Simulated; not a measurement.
# MgO: one cell under several functionals

Aim: hold the geometry of MgO and change the functional (LDA, PBEsol, r²SCAN), with LAPW and PAW, to see how pressure and electronic structure move.

The COD cell was measured well above room temperature, so it is larger than a cold one.

Program: an electronic-structure code. Level of theory: DFT, scalar-relativistic, functionals as named in each step. These are calculated values, not measurements.

**Measured values to compare with.**

“Electronic structure of alkaline earth and post-transition metal oxides”, 2009, arxiv:0908.1581 quotes, for a bulk crystal of MgO: band gap 7.83 eV.

The runs below are set against these values where they give the same quantity.

### 1 The starting structure

The structure is cubic, space group Fm-3m (No. 225). Conventional cell: a = 4.270 Å, b = 4.270 Å, c = 4.270 Å, α = 90.00°, β = 90.00°, γ = 90.00°. Around Mg (site symmetry m-3m) lie 6 O at 2.14 Å. Around O (site symmetry m-3m) lie 6 Mg at 2.14 Å.

Structure file:

```cif
data_structure
_symmetry_space_group_name_H-M 'P 1'
_symmetry_Int_Tables_number 1
_cell_length_a 3.0196
_cell_length_b 3.0196
_cell_length_c 3.0196
_cell_angle_alpha 60.000
_cell_angle_beta 60.000
_cell_angle_gamma 60.000
_cell_volume 19.47
loop_
_atom_site_label
_atom_site_type_symbol
_atom_site_fract_x
_atom_site_fract_y
_atom_site_fract_z
_atom_site_occupancy
Mg1 Mg 0.00000 0.00000 0.00000 1
O1 O 0.50000 0.50000 0.50000 1
```

Atoms are numbered in the order of the input: Mg1, O2.

### 2 LDA, LAPW

The input, input.yaml:

```yaml
crystal:
  lattice:
    - [0.0, 2.13515, 2.13515]
    - [2.13515, 0.0, 2.13515]
    - [2.13515, 2.13515, 0.0]
  atoms:
    - { symbol: Mg, position: [0.0, 0.0, 0.0] }
    - { symbol: O, position: [0.5, 0.5, 0.5] }
kpoints:
  mp_grid: { grid: [10, 10, 10] }
  band_path:
    path:
      - [0.0, 0.0, 0.0]
      - [0.5, 0.0, 0.5]
      - [0.625, 0.25, 0.625]
      - [0.375, 0.375, 0.75]
      - [0.0, 0.0, 0.0]
      - [0.5, 0.5, 0.5]
      - [0.5, 0.25, 0.75]
      - [0.5, 0.0, 0.5]
    npoints: 5
scf:
  occupations: { method: fermi_dirac, width: 0.01 }
hamiltonian:
  xc: lda
  pseudopotentials: { kind: all_electron, lapw: { basis_error: 0.0005 } }
output:
  forces: true
  stress: true
  eigenvalues: true
```

What it wrote, shortened:

```text
LAPW: plane waves up to 9.297 Å⁻¹, error target 5.0e-4 eV per atom; small_component_spin mean_spin; O in spheres of 1.049 Å, 8 of its electrons in bands, Dirac shells []; Mg in spheres of 1.086 Å, 10 of its electrons in bands, Dirac shells []
[...]
Pseudopotentials: kind: all_electron
Pseudopotential: Mg, LAPW, valence charge 10, Koelling and Harmon's equation, gaussian nucleus
Pseudopotential: O, LAPW, valence charge 8, Koelling and Harmon's equation, gaussian nucleus
Functional definition: SPW92
[...]
Crystal: 2 atoms, lattice volume = 19.468 Å³
Basis set: ecut = 329.3285974923018 eV, 259 PW (Γ), exchange–correlation at level 2
Bands: 13, of which v1, the nominal top of the filled ones, is band 9 counted from 1 (8 counted from 0)
Symmetry: 48 space group operations
Space group: Fm-3m (ITA 225), of the structure as read, at distance tolerance 2.7e-5 Å
k-points: 47 of 1000
[...]
SCF iter   1: F=—  HF=-7470.196418 eV  |F-HF|=—  |Δ(HF+E_count)|=         —  Δρ=1.02e-1  dr2=2.22e0  ethr=1.24e-2  ⟨swp⟩=2.0  Hψ=4030  notcnv=0
[...]
the basis was enlarged: its passes take 57.5 KiB over the memory plan, 1 of 1 planned eigensolver slots
[...]
SCF iter   7: F=-7468.642267 eV  HF=-7468.642267 eV  |F-HF|=3.18e-10  |Δ(HF+E_count)|=   1.44e-7  Δρ=1.44e-6  dr2=2.49e-10  ethr=2.11e-11  ⟨swp⟩=3.0  Hψ=1788  notcnv=0
[...]
NSCF: frozen V_eff on 36 k-points
SCF converged after 7 iterations
Free energy (F): -7468.642267 eV
[...]
E sigma→0 (E₀):  -7468.642267 eV
Fermi energy:    9.136216 eV
[...]
--- Forces (eV/Å), atoms counted from 1 ---
  atom   1  Mg    -0.00000000     0.00000000    -0.00000000
  atom   2  O      0.00000000     0.00000000     0.00000000
[...]
--- Stress (GPa, compression-positive) ---
      -11.390636      -0.000000       0.000000
       -0.000000     -11.390636       0.000000
        0.000000       0.000000     -11.390636
  P = ⅓ Tr σ = -11.3906 GPa (-113.906 kbar)
--- Band table (eV; the first three rows and the last of 47) ---
  k-point 0: bands = ["-492.3017", "-64.6152", "-32.0111", "-32.0111", "-32.0111", "-9.7932", "6.9963", "6.9963", "6.9963", "11.2651", "22.3163", "22.3163", "22.3163"]
[...]
```

Wall time 4.9 s (1 thread, shared host).

In short: pressure -11.39 GPa; gap 4.27 eV, direct at Γ.

### 3 LDA, PAW

input.yaml, as its differences from that of step 2:

```diff
@@ -25,3 +25,3 @@
   xc: lda
-  pseudopotentials: { kind: all_electron, lapw: { basis_error: 0.0005 } }
+  pseudopotentials: { kind: paw }
 output:
@@ -30 +30,2 @@
   eigenvalues: true
+  efg: { contact_densities: true }
```

What it wrote, shortened:

```text
[...]
Pseudopotentials: kind: paw
Pseudopotential: Mg, paw, valence charge 10, recommended cutoff 420 eV (normal)
Pseudopotential: O, paw, valence charge 6, recommended cutoff 420 eV (normal)
Functional definition: SPW92
[...]
Crystal: 2 atoms, lattice volume = 19.468 Å³
Basis set: ecut = 420 eV, 339 PW (Γ)
Bands: 12, of which v1, the nominal top of the filled ones, is band 8 counted from 1 (7 counted from 0)
Symmetry: 48 space group operations
Space group: Fm-3m (ITA 225), of the structure as read, at distance tolerance 2.7e-5 Å
k-points: 47 of 1000
[...]
SCF iter   1: F=—  HF=-2460.024261 eV  |F-HF|=—  |Δ(HF+E_count)|=         —  Δρ=1.65e-2  dr2=4.34e-2  ethr=1.77e-3  ⟨swp⟩=6.0  Hψ=3342  notcnv=0
[...]
SCF iter   6: F=-2460.008253 eV  HF=-2460.008253 eV  |F-HF|=1.32e-10  |Δ(HF+E_count)|=  5.32e-10  Δρ=1.15e-6  dr2=1.27e-10  ethr=1.86e-11  ⟨swp⟩=1.9  Hψ=1755  notcnv=0
[...]
Fermi energy:    9.399776 eV
[...]
--- Forces (eV/Å), atoms counted from 1 ---
  atom   1  Mg    -0.00000000    -0.00000000    -0.00000000
  atom   2  O      0.00000000     0.00000000     0.00000000
[...]
--- Stress (GPa, compression-positive) ---
      -11.584946       0.000000       0.000000
       -0.000000     -11.584946       0.000000
       -0.000000       0.000000     -11.584946
  P = ⅓ Tr σ = -11.5849 GPa (-115.849 kbar)
--- PAW observables at the nuclei: V_zz in 10²¹ V/m², potentials from the cell's mean, atoms counted from 1 ---
  atom   1  Mg V_zz =    +0.000000   η = 0.0000   by run symmetry: forbidden
            electrostatic potential = -1103.233018 V   contact ρ = 7713.457766 e/Å³
  atom   2  O  V_zz =    -0.000000   η = 0.0000   by run symmetry: forbidden
            electrostatic potential = -623.201935 V   contact ρ = 2123.035092 e/Å³
--- Band table (eV; the first three rows and the last of 47) ---
  k-point 0: bands = ["-64.3594", "-31.7627", "-31.7627", "-31.7627", "-9.5332", "7.2614", "7.2614", "7.2614", "11.5271", "22.5799", "22.5799", "22.5799"]
[...]
```

It took 1.7 s on 1 thread, shared host.

Read from it: pressure -11.58 GPa; gap 4.27 eV, direct at Γ.

### 4 PBEsol, LAPW

input.yaml, as its differences from that of step 3:

```diff
@@ -24,4 +24,4 @@
 hamiltonian:
-  xc: lda
-  pseudopotentials: { kind: paw }
+  xc: pbesol
+  pseudopotentials: { kind: all_electron, lapw: { basis_error: 0.0005 } }
 output:
@@ -30,2 +30 @@
   eigenvalues: true
-  efg: { contact_densities: true }
```

What it wrote, shortened:

```text
LAPW: plane waves up to 9.296 Å⁻¹, error target 5.0e-4 eV per atom; small_component_spin mean_spin; O in spheres of 1.049 Å, 8 of its electrons in bands, Dirac shells []; Mg in spheres of 1.086 Å, 10 of its electrons in bands, Dirac shells []
[...]
Pseudopotentials: kind: all_electron
Pseudopotential: Mg, LAPW, valence charge 10, Koelling and Harmon's equation, gaussian nucleus
Pseudopotential: O, LAPW, valence charge 8, Koelling and Harmon's equation, gaussian nucleus
Functional definition: PBEsol
[...]
Crystal: 2 atoms, lattice volume = 19.468 Å³
Basis set: ecut = 329.2183643333774 eV, 259 PW (Γ), exchange–correlation at level 2
Bands: 13, of which v1, the nominal top of the filled ones, is band 9 counted from 1 (8 counted from 0)
Symmetry: 48 space group operations
Space group: Fm-3m (ITA 225), of the structure as read, at distance tolerance 2.7e-5 Å
k-points: 47 of 1000
[...]
the basis was enlarged: its passes take 337.2 KiB over the memory plan, 1 of 1 planned eigensolver slots
[...]
SCF iter   7: F=-7484.401487 eV  HF=-7484.401487 eV  |F-HF|=6.74e-10  |Δ(HF+E_count)|=   1.22e-7  Δρ=2.57e-6  dr2=1.15e-9  ethr=1.37e-10  ⟨swp⟩=2.2  Hψ=1661  notcnv=0
[...]
NSCF: frozen V_eff on 36 k-points
SCF converged after 7 iterations
Free energy (F): -7484.401487 eV
[...]
E sigma→0 (E₀):  -7484.401487 eV
Fermi energy:    9.373273 eV
[...]
--- Forces (eV/Å), atoms counted from 1 ---
  atom   1  Mg    -0.00000000     0.00000000     0.00000000
  atom   2  O      0.00000000     0.00000000     0.00000000
[...]
--- Stress (GPa, compression-positive) ---
       -5.696524      -0.000000      -0.000000
       -0.000000      -5.696524      -0.000000
       -0.000000      -0.000000      -5.696524
  P = ⅓ Tr σ = -5.6965 GPa (-56.965 kbar)
--- Band table (eV; the first three rows and the last of 47) ---
  k-point 0: bands = ["-494.2058", "-64.7879", "-31.7127", "-31.7127", "-31.7127", "-9.7425", "7.2427", "7.2427", "7.2427", "11.4927", "22.6550", "22.6550", "22.6550"]
[...]
```

Wall time 5.1 s (1 thread, shared host).

In short: pressure -5.70 GPa; gap 4.25 eV, direct at Γ.

### 5 PBEsol, PAW

input.yaml, as its differences from that of step 4:

```diff
@@ -25,3 +25,3 @@
   xc: pbesol
-  pseudopotentials: { kind: all_electron, lapw: { basis_error: 0.0005 } }
+  pseudopotentials: { kind: paw }
 output:
@@ -30 +30,2 @@
   eigenvalues: true
+  efg: { contact_densities: true }
```

What it wrote, shortened:

```text
[...]
Pseudopotentials: kind: paw
Pseudopotential: Mg, paw, valence charge 10, recommended cutoff 420 eV (normal)
Pseudopotential: O, paw, valence charge 6, recommended cutoff 420 eV (normal)
Functional definition: PBEsol
[...]
Crystal: 2 atoms, lattice volume = 19.468 Å³
Basis set: ecut = 420 eV, 339 PW (Γ), exchange–correlation on 48×48×48 points (8 copies of the dense FFT grid, shifted against one another)
Bands: 12, of which v1, the nominal top of the filled ones, is band 8 counted from 1 (7 counted from 0)
Symmetry: 48 space group operations
Space group: Fm-3m (ITA 225), of the structure as read, at distance tolerance 2.7e-5 Å
k-points: 47 of 1000
[...]
SCF iter   1: F=—  HF=-2475.865855 eV  |F-HF|=—  |Δ(HF+E_count)|=         —  Δρ=1.39e-2  dr2=3.01e-2  ethr=1.77e-3  ⟨swp⟩=6.0  Hψ=3308  notcnv=0
[...]
Fermi energy:    9.643360 eV
[...]
--- Forces (eV/Å), atoms counted from 1 ---
  atom   1  Mg    -0.00000000    -0.00000000    -0.00000000
  atom   2  O      0.00000000     0.00000000    -0.00000000
[...]
--- Stress (GPa, compression-positive) ---
       -5.758859       0.000000      -0.000000
       -0.000000      -5.758859      -0.000000
       -0.000000      -0.000000      -5.758859
  P = ⅓ Tr σ = -5.7589 GPa (-57.589 kbar)
--- PAW observables at the nuclei: V_zz in 10²¹ V/m², potentials from the cell's mean, atoms counted from 1 ---
  atom   1  Mg V_zz =    -0.000000   η = 0.0000   by run symmetry: forbidden
            electrostatic potential = -1103.787737 V   contact ρ = 7761.938239 e/Å³
  atom   2  O  V_zz =    +0.000000   η = 0.0000   by run symmetry: forbidden
            electrostatic potential = -623.163357 V   contact ρ = 2141.707760 e/Å³
--- Band table (eV; the first three rows and the last of 47) ---
  k-point 0: bands = ["-64.4846", "-31.4030", "-31.4030", "-31.4030", "-9.4749", "7.5141", "7.5141", "7.5141", "11.7616", "22.9571", "22.9571", "22.9571"]
[...]
```

Wall time 1.7 s (1 thread, shared host).

Read from it: pressure -5.76 GPa; gap 4.25 eV, direct at Γ.

### 6 r²SCAN, LAPW

input.yaml, as its differences from that of step 5:

```diff
@@ -24,4 +24,4 @@
 hamiltonian:
-  xc: pbesol
-  pseudopotentials: { kind: paw }
+  xc: r2scan
+  pseudopotentials: { kind: all_electron, lapw: { basis_error: 0.0005 } }
 output:
@@ -30,2 +30 @@
   eigenvalues: true
-  efg: { contact_densities: true }
```

What it wrote, shortened:

```text
LAPW: plane waves up to 9.304 Å⁻¹, error target 5.0e-4 eV per atom; small_component_spin mean_spin; O in spheres of 1.049 Å, 8 of its electrons in bands, Dirac shells []; Mg in spheres of 1.086 Å, 10 of its electrons in bands, Dirac shells []
[...]
Pseudopotentials: kind: all_electron
Pseudopotential: Mg, LAPW, valence charge 10, Koelling and Harmon's equation, gaussian nucleus
Pseudopotential: O, LAPW, valence charge 8, Koelling and Harmon's equation, gaussian nucleus
Functional definition: r2SCAN
[...]
Crystal: 2 atoms, lattice volume = 19.468 Å³
Basis set: ecut = 329.8165660465097 eV, 259 PW (Γ), exchange–correlation at level 3
Bands: 13, of which v1, the nominal top of the filled ones, is band 9 counted from 1 (8 counted from 0)
Symmetry: 48 space group operations
Space group: Fm-3m (ITA 225), of the structure as read, at distance tolerance 2.7e-5 Å
k-points: 47 of 1000
[...]
SCF iter   7: F=-7506.954821 eV  HF=-7506.954821 eV  |F-HF|=1.66e-9  |Δ(HF+E_count)|=   6.64e-7  Δρ=2.50e-6  dr2=9.46e-10  dr2_τ=1.42e-9  ethr=9.23e-9  ⟨swp⟩=2.0  Hψ=1645  notcnv=0
[...]
NSCF: frozen V_eff on 36 k-points
SCF converged after 7 iterations
Free energy (F): -7506.954821 eV
[...]
E sigma→0 (E₀):  -7506.954821 eV
Fermi energy:    9.569632 eV
[...]
--- Forces (eV/Å), atoms counted from 1 ---
  atom   1  Mg    -0.00000000     0.00000000     0.00000000
  atom   2  O      0.00000000    -0.00000000     0.00000000
[...]
--- Stress (GPa, compression-positive) ---
       -7.130335      -0.000000      -0.000000
       -0.000000      -7.130335      -0.000000
       -0.000000      -0.000000      -7.130335
  P = ⅓ Tr σ = -7.1303 GPa (-71.303 kbar)
--- Band table (eV; the first three rows and the last of 47) ---
  k-point 0: bands = ["-501.3838", "-68.2567", "-33.3501", "-33.3501", "-33.3501", "-11.0409", "6.9524", "6.9524", "6.9524", "12.1758", "23.5629", "23.5629", "23.5629"]
[...]
```

Wall time 6.9 s (1 thread, shared host).

This run gives: pressure -7.13 GPa; gap 5.22 eV, direct at Γ.

### 7 r²SCAN, PAW

input.yaml, as its differences from that of step 6:

```diff
@@ -25,3 +25,3 @@
   xc: r2scan
-  pseudopotentials: { kind: all_electron, lapw: { basis_error: 0.0005 } }
+  pseudopotentials: { kind: paw }
 output:
@@ -30 +30,2 @@
   eigenvalues: true
+  efg: { contact_densities: true }
```

What it wrote, shortened:

```text
[...]
Pseudopotentials: kind: paw
Pseudopotential: Mg, paw, valence charge 10, recommended cutoff 500 eV (meta_gga)
Pseudopotential: O, paw, valence charge 6, recommended cutoff 500 eV (meta_gga)
Functional definition: r2SCAN
[...]
Crystal: 2 atoms, lattice volume = 19.468 Å³
Basis set: ecut = 500 eV, 531 PW (Γ), exchange–correlation on 96×96×96 points (64 copies of the dense FFT grid, shifted against one another)
Bands: 12, of which v1, the nominal top of the filled ones, is band 8 counted from 1 (7 counted from 0)
Symmetry: 48 space group operations
Space group: Fm-3m (ITA 225), of the structure as read, at distance tolerance 2.7e-5 Å
k-points: 47 of 1000
[...]
SCF iter   1: F=—  HF=-2498.236335 eV  |F-HF|=—  |Δ(HF+E_count)|=         —  Δρ=1.01e-2  dr2=1.24e-2  dr2_τ=6.49e-2  ethr=1.77e-3  ⟨swp⟩=6.0  Hψ=3384  notcnv=0
[...]
Fermi energy:    9.841474 eV
[...]
--- Forces (eV/Å), atoms counted from 1 ---
  atom   1  Mg    -0.00000000    -0.00000000    -0.00000000
  atom   2  O      0.00000000    -0.00000000     0.00000000
[...]
--- Stress (GPa, compression-positive) ---
       -7.068797      -0.000000      -0.000000
       -0.000000      -7.068797       0.000000
       -0.000000      -0.000000      -7.068797
  P = ⅓ Tr σ = -7.0688 GPa (-70.688 kbar)
--- PAW observables at the nuclei: V_zz in 10²¹ V/m², potentials from the cell's mean, atoms counted from 1 ---
  atom   1  Mg V_zz =    +0.000000   η = 0.0000   by run symmetry: forbidden
            electrostatic potential = -1104.775906 V   contact ρ = 7781.896904 e/Å³
  atom   2  O  V_zz =    +0.000000   η = 0.0000   by run symmetry: forbidden
            electrostatic potential = -623.703389 V   contact ρ = 2149.918129 e/Å³
--- Band table (eV; the first three rows and the last of 47) ---
  k-point 0: bands = ["-67.8566", "-32.9387", "-32.9387", "-32.9387", "-10.7735", "7.2248", "7.2248", "7.2248", "12.4471", "23.8063", "23.8063", "23.8063"]
[...]
```

It took 3 s on 1 thread, shared host.

This run gives: pressure -7.07 GPa; gap 5.22 eV, direct at Γ.

### 8 Functionals side by side

```
         run  pressure (GPa)  gap (eV)  SCF cycles, all passes   time
   LDA, LAPW          -11.39      4.27                       7  4.9 s
    LDA, PAW          -11.58      4.27                       6  1.7 s
PBEsol, LAPW           -5.70      4.25                       7  5.1 s
 PBEsol, PAW           -5.76      4.25                       6  1.7 s
r²SCAN, LAPW           -7.13      5.22                       7  6.9 s
 r²SCAN, PAW           -7.07      5.22                       6    3 s
```

Highest filled and lowest empty level at the labelled points (eV from each run's valence-band top):

```csv
point,LDA top,LDA bottom,r²SCAN top,r²SCAN bottom,PBEsol top,PBEsol bottom
Γ,0.00,4.27,0.00,5.22,0.00,4.25
X,-1.31,8.87,-1.31,9.99,-1.30,8.89
U,-1.10,9.69,-1.11,10.87,-1.10,9.73
K,-1.10,9.69,-1.11,10.87,-1.10,9.73
Γ,0.00,4.27,0.00,5.22,0.00,4.25
L,-0.62,7.49,-0.63,8.56,-0.62,7.49
W,-1.73,11.19,-1.69,12.42,-1.72,11.23
X,-1.31,8.87,-1.31,9.99,-1.30,8.89
```

### 9 Results

```
               quantity       value
   pressure, LDA (LAPW)  -11.39 GPa
pressure, r²SCAN (LAPW)   -7.13 GPa
pressure, PBEsol (LAPW)   -5.70 GPa
               gap, LDA     4.27 eV
            gap, r²SCAN     5.22 eV
            gap, PBEsol     4.25 eV
```

**Reading.** At the same cell the pressure rises in the order LDA (-11.4 GPa) < r²SCAN (-7.1 GPa) < PBEsol (-5.7 GPa) (LAPW): the lower it is, the smaller the cell that the functional wants. Gaps: PBEsol 4.25, LDA 4.27, r²SCAN 5.22 eV. These are Kohn-Sham gaps; semilocal ones mostly lie below the measured gap. For PBEsol: Measured gap of MgO: 7.83 eV (quoted in “Electronic structure of alkaline earth and post-transition metal oxides”, 2009, arxiv:0908.1581). This calculation gives 4.25 eV (-45.7 %). Semilocal functionals fall short of gaps. The calculation has no temperature and no excitons. The other levels miss it by -45 % (LDA), -33 % (r²SCAN). Over the pairs set side by side here (LDA, PBEsol, r²SCAN), PAW stays within 0.19 GPa of LAPW.
